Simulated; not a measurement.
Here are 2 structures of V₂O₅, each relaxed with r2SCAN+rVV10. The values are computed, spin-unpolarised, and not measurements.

- published Pmmn (14 atoms): the symmetry is Pmmn (No. 59, orthorhombic); conventional cell a = 3.535 Å, b = 11.564 Å, c = 4.221 Å, 12.33 Å³ an atom. V has 5 O at 1.58–2.03 Å; O has 1 V at 1.58 Å; O has 3 V at 1.87–2.03 Å; O has 2 V at 1.77 Å.
- database C2/m (7 atoms): space group C2/m (No. 12), monoclinic; conventional cell a = 11.024 Å, b = 2.862 Å, c = 5.165 Å, β = 94.9°, 11.60 Å³ an atom. V is surrounded by 6 O at 1.78–2.04 Å and 2 V at 2.86 Å; O is surrounded by 2 V at 1.78 Å; O is surrounded by 3 V at 1.83–2.04 Å.

Task: Which is lowest in energy with r2SCAN+rVV10, and by how much?

Result: Among these cells the lowest with r2SCAN+rVV10 is published Pmmn (14 atoms), 159 meV an atom below the next, database C2/m (7 atoms). Other structures, not computed here, could lie lower.

Task: Does the order change among the functionals that relaxed these cells?

Result: Not for the lowest cell. PBE-D3(BJ) agrees on the lowest cell. PBE-D3(BJ): published Pmmn (14 atoms) 0, database C2/m (7 atoms) 161 meV an atom.

Task: What gaps does HSE06 give on these cells?

Result: published Pmmn (14 atoms): 3.26 i (Z–U (0.94) → Γ); database C2/m (7 atoms): 2.48 i (A → (0.281, -0.286, -1/2)) (eV; d direct, i indirect).

Task: What gaps does PBE give on these cells?

Result: published Pmmn (14 atoms): 1.74 i (Z–U (0.90) → Γ); database C2/m (7 atoms): 1.43 i (A → M₂–D (0.90)) (eV; d direct, i indirect).

Where an edge lies off the special points, it is a point of the mesh or the k point where a search put PBE's edge or least direct gap, reused for the other functionals, whose own edges may lie a little apart.

Coordinates of k points refer to the reciprocal vectors of the primitive cell of the runs.

The meshes of the hybrids are coarse, so their gaps aren't converged to the digits shown.

Run times: 13 timed runs behind this (inputs of 7 to 14 atoms) needed 13 s to 4.7 min of wall time each (median 1.9 min), on 2 to 4 threads of AMD EPYC 7R13 (Zen 3) or Arm Neoverse V2, plus one NVIDIA H100 GPU for 2 of the runs. Of these: PBE band structure (2 runs), 13 to 19 s each on 2 to 4 threads; HSE06 single point (2 runs), 2.5 to 3 min each on 2 to 4 threads, plus one NVIDIA H100 GPU for one of the runs. The times give a sense of scale, and aren't a controlled comparison. The hosts were shared with other jobs. The program was a development build.
